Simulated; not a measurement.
# TaS2: stress in a strained cell

TaS2 is deformed so: equal xx and yy strain of +3 %. What stress and forces result, by LAPW, PAW and all-electron datasets made for the crystal?

Computed with an electronic-structure code (DFT LDA, scalar-relativistic, unless a step's input says otherwise).

### 1 Starting point

It takes space group P-3m1 (No. 164, trigonal). Conventional cell: a = 3.350 Å, b = 3.350 Å, c = 5.860 Å, α = 90.00°, β = 90.00°, γ = 120.00°. Ta (site symmetry -3m) is surrounded by 6 S at 2.43 Å. S (site symmetry 3m) has 3 Ta at 2.43 Å as nearest neighbours.

Coordinates:

```
Ta S
1.0
     3.35000    0.00000    0.00000
    -1.67500    2.90119    0.00000
     0.00000    0.00000    5.86000
Ta S
1 2
Direct
  0.00000 0.00000 0.00000
  0.33333 0.66667 0.25000
  0.66667 0.33333 0.75000
```

Atoms are numbered in the order of the input: Ta1, S2, S3.

### 2 The deformed structure

Space group P-3m1 before, P-3m1 after.

### 3 All-electron LAPW

File input.yaml:

```yaml
crystal:
  lattice:
    - [3.4505021842, 0.0, 0.0]
    - [-1.7252510921, 2.9882225474, 0.0]
    - [0.0, 0.0, 5.86]
  atoms:
    - { symbol: Ta, position: [0.0, 0.0, 0.0] }
    - { symbol: S, position: [0.3333333333, 0.6666666667, 0.25] }
    - { symbol: S, position: [0.6666666667, 0.3333333333, 0.75] }
kpoints:
  mp_grid: { grid: [9, 9, 5] }
  band_path:
    path:
      - [0.0, 0.0, 0.0]
      - [0.5, 0.0, 0.0]
      - [0.3333333333, 0.3333333333, 0.0]
      - [0.0, 0.0, 0.0]
      - [0.0, 0.0, 0.5]
      - [0.5, 0.0, 0.5]
      - [0.3333333333, 0.3333333333, 0.5]
      - [0.0, 0.0, 0.5]
      - [0.5, 0.0, 0.5]
    npoints: 5
scf:
  occupations: { method: fermi_dirac, width: 0.03 }
hamiltonian:
  xc: lda
  pseudopotentials: { kind: all_electron, lapw: { basis_error: 0.001 } }
output:
  forces: true
  stress: true
  eigenvalues: true
```

Launch:

```
$ dft run input.yaml --threads 1 --pin off --max-ram 6144MiB --backend cpu --events-out ev --progress --plain --runs-dir out
```

Output:

```text
LAPW: plane waves up to 8.405 Å⁻¹, error target 1.0e-3 eV per atom; small_component_spin mean_spin; S in spheres of 1.058 Å, 14 of its electrons in bands, Dirac shells []; Ta in spheres of 1.415 Å, 43 of its electrons in bands, Dirac shells []
Engine: dft
Pseudopotentials: kind: all_electron
Pseudopotential: Ta, LAPW, valence charge 43, Koelling and Harmon's equation, gaussian nucleus
Pseudopotential: S, LAPW, valence charge 14, Koelling and Harmon's equation, gaussian nucleus
Functional definition: SPW92
  exchange = slater_x
  correlation = pw_c
Crystal: 3 atoms, lattice volume = 60.422 Å³
Basis set: ecut = 269.17360557127415 eV, 597 PW (Γ), exchange–correlation at level 2
Bands: 43, of which v1, the nominal top of the filled ones, is band 36 counted from 1 (35 counted from 0)
Symmetry: 12 space group operations
Space group: P-3m1 (ITA 164), of the structure as read, at distance tolerance 3.9e-5 Å
k-points: 50 of 405
Non-local potential: Ta, projectors of the file, none
Non-local potential: S, projectors of the file, none
Initial density: superposition of atomic densities (chi_scale 0.1, normalization cell, long waves kept (reshape's long-wave potential 0.17 eV rms))
Initial wavefunctions: plane waves of lowest kinetic energy (no species holds an atomic orbital)
Functional: x = slater, c = lda
iter 1 solved again at ethr=2.10e-3 eV; its pass at ethr=1.00e-1 eV (dr2=1.49e0 eV) is discarded
SCF iter   1: F=—  HF=-445983.881827 eV  |F-HF|=—  |Δ(HF+E_count)|=         —  Δρ=4.36e-2  dr2=1.49e0  ethr=2.10e-3  ⟨swp⟩=2.0  Hψ=13813  notcnv=0
preconditioner: auto → LDOS  [insulator: Δε(μ)=0.094 eV  Ē_g=16.644 eV  σ=0.030 eV  W_gap=0.65  n_scr=22 (ndim 8)  ℏωp=26.6 eV  f_vac=0.138  D(μ)=1.20/eV (n_scr^D=2)  ε∞_Penn≈3.6  β→1.0]
SCF iter   2: F=—  HF=-445983.556689 eV  |F-HF|=—  |Δ(HF+E_count)|=   3.25e-1  Δρ=2.51e-2  dr2=4.20e-1  ethr=2.10e-3  ⟨swp⟩=3.0  Hψ=7052  notcnv=0
SCF iter   3: F=—  HF=-445983.296655 eV  |F-HF|=—  |Δ(HF+E_count)|=   2.60e-1  Δρ=6.74e-3  dr2=4.20e-2  ethr=5.91e-4  ⟨swp⟩=3.0  Hψ=7131  notcnv=0
SCF iter   4: F=—  HF=-445983.250477 eV  |F-HF|=—  |Δ(HF+E_count)|=         —  Δρ=3.25e-3  dr2=8.38e-3  ethr=5.92e-5  ⟨swp⟩=2.0  Hψ=6430  notcnv=0
the basis was enlarged: its passes take 2.2 MiB over the memory plan, 1 of 1 planned eigensolver slots
iter 5 solved again at ethr=5.44e-7 eV; its pass at ethr=1.18e-5 eV (dr2=3.86e-4 eV) is discarded
SCF iter   5: F=—  HF=-445983.245633 eV  |F-HF|=—  |Δ(HF+E_count)|=   4.84e-3  Δρ=7.44e-4  dr2=3.87e-4  ethr=5.44e-7  ⟨swp⟩=2.0  Hψ=10539  notcnv=0
SCF iter   6: F=—  HF=-445983.245577 eV  |F-HF|=—  |Δ(HF+E_count)|=   5.57e-5  Δρ=1.67e-4  dr2=1.83e-5  ethr=5.44e-7  ⟨swp⟩=2.0  Hψ=6091  notcnv=0
SCF iter   7: F=—  HF=-445983.245575 eV  |F-HF|=—  |Δ(HF+E_count)|=   1.69e-6  Δρ=2.16e-5  dr2=2.51e-7  ethr=2.58e-8  ⟨swp⟩=2.0  Hψ=6091  notcnv=0
SCF iter   8: F=-445983.245575 eV  HF=-445983.245575 eV  |F-HF|=2.04e-9  |Δ(HF+E_count)|=  9.31e-10  Δρ=3.90e-6  dr2=5.52e-9  ethr=3.53e-10  ⟨swp⟩=3.0  Hψ=6244  notcnv=0
SCF 1 converged in 8 iterations: F = -445983.245575 eV  dr2 = 5.52e-9
NSCF: frozen V_eff on 41 k-points
SCF converged after 8 iterations
Free energy (F): -445983.245575 eV
Harris-Foulkes:  -445983.245575 eV  (|F-HF|=2.04e-9)
Internal energy: -445983.238022 eV  (E = F + TS)
E sigma→0 (E₀):  -445983.241798 eV
Entropy (-TS):   -0.007553 eV (-2.518 meV/atom)
Fermi energy:    11.942606 eV
--- Per-component energies (eV) ---
  E_band       = -7063.586106
  E_kinetic    = 495264.466814
  E_xc         = -9700.222309
  E_electrostatic = -931547.482527  (all electrons and nuclei)
  E_smearing   = -0.007553  (= −TS)
  E_closure    = 0.000000  (closes the sum)
  E_atoms      = -445959.951716  (free atoms, spherical and without spin; not in F)
  Σ components = -445983.245575   (vs F -445983.245575, Δ=0.00e0)
  Basis errors (estimates in eV, not in F): energy 4.5e-4 per atom: plane waves 4.0e-4 (2.4e-4 summed), levels above the bands 2.8e-118, relativity 6.3e-9, radial functions 4.7e-5, core shells 1.9e-8; eigenvalues (radial functions only) 1.6e-6; not estimated: angular momenta, meshes, grids; target (lapw.basis_error) 1.0e-3; muffin-tin radii S 1.058 Å, Ta 1.415 Å
--- Forces (eV/Å), atoms counted from 1 ---
  atom   1  Ta     0.00000000    -0.00000000     0.00000000
  atom   2  S      0.00000000     0.00000000     0.03507455
  atom   3  S     -0.00000000    -0.00000000    -0.03507455
  max |Σ_I F_I| component: 5.78e-19 eV/Å
--- Stress (GPa, compression-positive) ---
       -8.545982       0.000000      -0.000000
        0.000000      -8.545982      -0.000000
       -0.000000      -0.000000      -1.295832
  P = ⅓ Tr σ = -6.1293 GPa (-61.293 kbar)
--- Band table (eV; the first three rows and the last of 50) ---
  k-point 0: bands = ["-383.4132", "-383.4132", "-383.3850", "-205.5042", "-205.5042", "-205.4807", "-205.4728", "-205.4728", "-192.8450", "-192.8450", "-138.5468", "-138.5468", "-138.5467", "-138.5467", "-138.5326", "-138.5326", "-56.9018", "-23.3658", "-23.3658", "-23.3481", "-8.8239", "-8.7998", "-8.7780", "-8.7780", "-8.7702", "-8.7609", "-8.7609", "-2.7650", "-0.7987", "5.3428", "7.7705", "7.7705", "10.8100", "11.0650", "11.0650", "11.9018", "11.9018", "12.3532", "15.7945", "15.7945", "16.7505", "16.8569", "20.6038"]
  k-point 1: bands = ["-383.4132", "-383.4132", "-383.3850", "-205.5042", "-205.5042", "-205.4807", "-205.4728", "-205.4728", "-192.8450", "-192.8450", "-138.5468", "-138.5468", "-138.5468", "-138.5468", "-138.5326", "-138.5326", "-56.9018", "-23.3658", "-23.3658", "-23.3481", "-8.8239", "-8.7998", "-8.7780", "-8.7780", "-8.7702", "-8.7609", "-8.7609", "-2.6866", "-0.9559", "5.6817", "7.7814", "7.7814", "10.0044", "11.0136", "11.0136", "11.8914", "11.8914", "12.7475", "15.9347", "15.9347", "16.8830", "17.3408", "20.6848"]
  k-point 2: bands = ["-383.4132", "-383.4132", "-383.3850", "-205.5042", "-205.5042", "-205.4807", "-205.4728", "-205.4728", "-192.8450", "-192.8450", "-138.5468", "-138.5468", "-138.5468", "-138.5468", "-138.5326", "-138.5326", "-56.9018", "-23.3658", "-23.3658", "-23.3482", "-8.8239", "-8.7998", "-8.7780", "-8.7780", "-8.7702", "-8.7609", "-8.7609", "-2.5283", "-1.2328", "6.4182", "7.7995", "7.7995", "8.8448", "10.9334", "10.9334", "11.8739", "11.8739", "13.0431", "16.1757", "16.1757", "17.1876", "18.2701", "20.7624"]
  k-point 49: bands = ["-383.4132", "-383.4132", "-383.3850", "-205.5042", "-205.5042", "-205.4807", "-205.4728", "-205.4728", "-192.8450", "-192.8450", "-138.5468", "-138.5468", "-138.5468", "-138.5468", "-138.5326", "-138.5326", "-56.8923", "-23.5176", "-23.5176", "-23.3015", "-8.8147", "-8.8073", "-8.7768", "-8.7768", "-8.7651", "-8.7651", "-8.7622", "-0.7984", "-0.7984", "6.6528", "6.6528", "6.6616", "8.3985", "8.5984", "8.5984", "12.9090", "13.3637", "13.3637", "16.5847", "16.5847", "18.8177", "19.8423", "19.8423"]
```

It took 18 s on 1 thread of Intel Xeon 6975P-C (Granite Rapids), shared host; peak memory 0.48 GiB.

Result: pressure -6.13 GPa; no gap; largest force 0.035 eV/Å.

### 4 Frozen-core PAW

File input.yaml:

```yaml
crystal:
  lattice:
    - [3.4505021842, 0.0, 0.0]
    - [-1.7252510921, 2.9882225474, 0.0]
    - [0.0, 0.0, 5.86]
  atoms:
    - { symbol: Ta, position: [0.0, 0.0, 0.0] }
    - { symbol: S, position: [0.3333333333, 0.6666666667, 0.25] }
    - { symbol: S, position: [0.6666666667, 0.3333333333, 0.75] }
kpoints:
  mp_grid: { grid: [9, 9, 5] }
scf:
  occupations: { method: fermi_dirac, width: 0.03 }
hamiltonian:
  xc: lda
  pseudopotentials: { kind: paw }
output:
  forces: true
  stress: true
  eigenvalues: true
  efg: { contact_densities: true }
  write_density: true
  write_potential: true
  elf: true
  volumetric_format: npy
```

Launch:

```
$ dft run input.yaml --threads 1 --pin off --max-ram 6144MiB --backend cpu --events-out ev --progress --plain --runs-dir out
```

Output:

```text
Ta: output.efg is read without spin–orbit coupling, which moves field gradients at and beside such atoms by some per cent and up to a factor of two; PAW files take it under magnetization.noncollinear and magnetization.spin_orbit
Engine: dft
Pseudopotentials: kind: paw
Pseudopotential: Ta, paw, valence charge 13, recommended cutoff 420 eV (normal)
Pseudopotential: S, paw, valence charge 6, recommended cutoff 420 eV (normal)
Functional definition: SPW92
  exchange = slater_x
  correlation = pw_c
Crystal: 3 atoms, lattice volume = 60.422 Å³
Basis set: ecut = 420 eV, 1147 PW (Γ)
Bands: 17, of which v1, the nominal top of the filled ones, is band 13 counted from 1 (12 counted from 0)
Symmetry: 12 space group operations
Space group: P-3m1 (ITA 164), of the structure as read, at distance tolerance 3.9e-5 Å
k-points: 50 of 405
Non-local potential: Ta, projectors of the file, l = 0: 3, l = 1: 2, l = 2: 2, l = 3: 1
Non-local potential: S, projectors of the file, l = 0: 2, l = 1: 2, l = 2: 2
PAW form: soft (Blöchl's): semilocal exchange-correlation on the pseudo side does not see the compensation charge
PAW frozen core: Ta, regenerated for the run's functional, and the local potential with it (the file was generated under x = pbe(κ = 0.804, μ = 0.2195149727645171), c = pbe(β = 0.06672455060314922))
PAW frozen core: S, regenerated for the run's functional, and the local potential with it (the file was generated under x = pbe(κ = 0.804, μ = 0.2195149727645171), c = pbe(β = 0.06672455060314922))
PAW one-centre angular grid: Ta, 590 points (default); XC on 64 Gauss nodes
PAW one-centre angular grid: S, 110 points (default); XC on 64 Gauss nodes
Initial density: superposition of atomic densities (neutral atoms: chi_scale 0, normalization atom), corrected by the library's trained network
Initial wavefunctions: pseudopotential atomic-orbital guess
Functional: x = slater, c = lda
SCF iter   1: F=—  HF=-11424.842563 eV  |F-HF|=—  |Δ(HF+E_count)|=         —  Δρ=7.98e-3  dr2=7.29e-2  ethr=1.77e-3  ⟨swp⟩=5.9  Hψ=4824  notcnv=0
preconditioner: auto → LDOS  [metal: Δε(μ)=0.051 eV  Ē_g=8.461 eV  σ=0.030 eV  W_gap=0.36  n_scr=10 (ndim 8)  ℏωp=19.7 eV  f_vac=0.014  D(μ)=2.73/eV (n_scr^D=22)  β→1.0]
SCF iter   2: F=—  HF=-11424.830274 eV  |F-HF|=—  |Δ(HF+E_count)|=   1.23e-2  Δρ=3.09e-3  dr2=5.47e-3  ethr=2.92e-4  ⟨swp⟩=2.0  Hψ=1396  notcnv=0  defer=2
preconditioner: auto → Kerker (q_TF=auto, 2.355 Å⁻¹)  [metal: Δε(μ)=0.023 eV  Ē_g=8.520 eV  σ=0.030 eV  W_gap=0.19  n_scr=10 (ndim 8)  ℏωp=19.7 eV  f_vac=0.010  D(μ)=2.69/eV (n_scr^D=22)  β→0.5]
SCF iter   3: F=—  HF=-11424.829156 eV  |F-HF|=—  |Δ(HF+E_count)|=   1.12e-3  Δρ=1.05e-3  dr2=3.58e-4  ethr=2.19e-5  ⟨swp⟩=2.2  Hψ=1074  notcnv=0  defer=2
SCF iter   4: F=—  HF=-11424.829087 eV  |F-HF|=—  |Δ(HF+E_count)|=   6.91e-5  Δρ=1.10e-4  dr2=7.49e-6  ethr=1.43e-6  ⟨swp⟩=2.5  Hψ=1287  notcnv=0  defer=2
SCF iter   5: F=—  HF=-11424.829085 eV  |F-HF|=—  |Δ(HF+E_count)|=   2.32e-6  Δρ=2.73e-5  dr2=1.43e-6  ethr=3.00e-8  ⟨swp⟩=2.2  Hψ=1248  notcnv=0  defer=2
SCF iter   6: F=—  HF=-11424.829084 eV  |F-HF|=—  |Δ(HF+E_count)|=   1.73e-7  Δρ=1.11e-5  dr2=1.54e-7  ethr=5.73e-9  ⟨swp⟩=2.1  Hψ=1087  notcnv=0  defer=2
SCF iter   7: F=-11424.829084 eV  HF=-11424.829084 eV  |F-HF|=5.62e-9  |Δ(HF+E_count)|=   2.52e-8  Δρ=2.13e-6  dr2=9.64e-9  ethr=4.00e-10  ⟨swp⟩=9.3  Hψ=5456  notcnv=0
SCF 1 converged in 7 iterations: F = -11424.829084 eV  dr2 = 9.64e-9
SCF converged after 7 iterations
Free energy (F): -11424.829084 eV
Harris-Foulkes:  -11424.829084 eV  (|F-HF|=5.62e-9)
Internal energy: -11424.821540 eV  (E = F + TS)
E sigma→0 (E₀):  -11424.825312 eV
Entropy (-TS):   -0.007544 eV (-2.515 meV/atom)
Fermi energy:    9.537436 eV
--- Per-component energies (eV) ---
  E_band       = -211.711583
  E_kinetic    = 579.257321
  E_local      = -1432.717406  (includes V_loc(G=0)·N_el)
  E_nonlocal   = 78.514418
  E_hartree    = 535.630744
  E_xc         = -409.090082
  E_vxc        = -379.208327  (∫ρ·V_xc dr)
  E_paw        = -9286.229588  (= ΣΔE_a)
  E_vpaw       = -128.816256  (= ΣTr[D̂ρ^β])
  E_aug_tail   = 0.000142  (compensation charges beyond the density's cutoff)
  E_ewald      = -1490.752386
  E_core_change = 0.565298  (= ΣΔE_core)
  E_smearing   = -0.007544  (= −TS)
  E_closure    = 0.000000  (closes the sum)
  Σ components = -11424.829084   (vs F -11424.829084, Δ=0.00e0)
--- Forces (eV/Å), atoms counted from 1 ---
  atom   1  Ta     0.00000000     0.00000000     0.00000000
  atom   2  S      0.00000000     0.00000000     0.03486068
  atom   3  S     -0.00000000    -0.00000000    -0.03486068
  max |Σ_I F_I| component: 4.34e-19 eV/Å
--- Stress (GPa, compression-positive) ---
       -8.576497       0.000000      -0.000000
        0.000000      -8.576497      -0.000000
       -0.000000      -0.000000      -1.306161
  P = ⅓ Tr σ = -6.1531 GPa (-61.531 kbar)
--- PAW observables at the nuclei: V_zz in 10²¹ V/m², potentials from the cell's mean, atoms counted from 1 ---
  atom   1  Ta V_zz =   -16.249605   η = 0.0000   by run symmetry: allowed
            electrostatic potential = -14487.268321 V   contact ρ = 8123676.661493 e/Å³
  atom   2  S  V_zz =    -1.828647   η = 0.0000   by run symmetry: allowed
            electrostatic potential = -1636.923909 V   contact ρ = 19605.978612 e/Å³
  atom   3  S  V_zz =    -1.828647   η = 0.0000   by run symmetry: allowed
            electrostatic potential = -1636.923909 V   contact ρ = 19605.978612 e/Å³
--- Band table (eV; the first three rows and the last of 50) ---
  k-point 0: bands = ["-59.3231", "-25.7788", "-25.7788", "-25.7536", "-5.1718", "-3.2155", "2.9384", "5.3631", "5.3631", "8.4029", "8.6575", "8.6575", "9.4956", "9.4956", "9.9498", "13.3892", "13.3892"]
  k-point 1: bands = ["-59.3231", "-25.7788", "-25.7788", "-25.7537", "-5.0936", "-3.3720", "3.2771", "5.3740", "5.3740", "7.5963", "8.6061", "8.6061", "9.4851", "9.4851", "10.3450", "13.5294", "13.5294"]
  k-point 2: bands = ["-59.3231", "-25.7788", "-25.7788", "-25.7537", "-4.9357", "-3.6479", "4.0140", "5.3921", "5.3921", "6.4350", "8.5259", "8.5259", "9.4676", "9.4676", "10.6415", "13.7702", "13.7702"]
  k-point 49: bands = ["-59.3136", "-25.9304", "-25.9304", "-25.7072", "-3.2118", "-3.2118", "4.2446", "4.2446", "4.2556", "5.9914", "6.1943", "6.1943", "10.5030", "10.9568", "10.9568", "14.1770", "14.1770"]
```

Wall time 2.9 s (1 thread of Intel Xeon 6975P-C (Granite Rapids), shared host); peak memory 0.45 GiB.

This run gives: pressure -6.15 GPa; no gap; largest force 0.035 eV/Å; Vzz Ta1 -16.25 (η = 0.00), S2 -1.83 (η = 0.00) (10²¹ V/m²).

Density in a lattice plane of the grid's cell (edges 3.45 and 5.86 Å, at 0.000 of the third edge), which holds Ta.

Ten even steps from '0' (0.01 e/Å³) to '9' (4.31 e/Å³):
```
99831000001389
87410000000147
22100000000012
00000001000000
00000001000000
00000000000000
00000000000000
00000000000000
00000000000000
00000000000000
00000000000000
00000000000000
00000000000000
00000000000000
00000001000000
00000001000000
22100000000012
87410000000147
99831000001389
79941000001499
```
Columns run along the first of these edges and rows up along the second, over one cell in 14 and 20 even steps from the bottom left corner. Atoms in the plane (fractional): Ta at (0.00, 0.00).

ELF in the same plane.

Values, 12 rows by 8 columns:
```
0.63 0.69 0.29 0.31 0.48 0.31 0.29 0.69
0.27 0.19 0.32 0.65 0.72 0.65 0.32 0.19
0.13 0.21 0.52 0.74 0.76 0.74 0.53 0.21
0.08 0.14 0.42 0.68 0.74 0.68 0.42 0.14
0.02 0.04 0.14 0.32 0.41 0.32 0.14 0.04
0.01 0.01 0.02 0.04 0.05 0.04 0.02 0.01
0.02 0.04 0.14 0.32 0.41 0.32 0.14 0.04
0.08 0.14 0.42 0.68 0.74 0.68 0.42 0.14
0.13 0.21 0.53 0.74 0.76 0.74 0.52 0.21
0.27 0.19 0.32 0.65 0.72 0.65 0.32 0.19
0.63 0.69 0.29 0.31 0.48 0.31 0.29 0.69
0.00 0.58 0.45 0.15 0.27 0.15 0.45 0.58
```
Columns run along the first of these edges and rows up along the second, over one cell in 8 and 12 even steps from the bottom left corner. Atoms in the plane (fractional): Ta at (0.00, 0.00).

Both are smooth fields of the valence electrons: close to the nuclei they are not physical.

Maxima of ELF outside the ion cores: 0.94 beside S, off the lines to its neighbours, 0.9 Å from S.

(Part 1 of 2 ends here.)
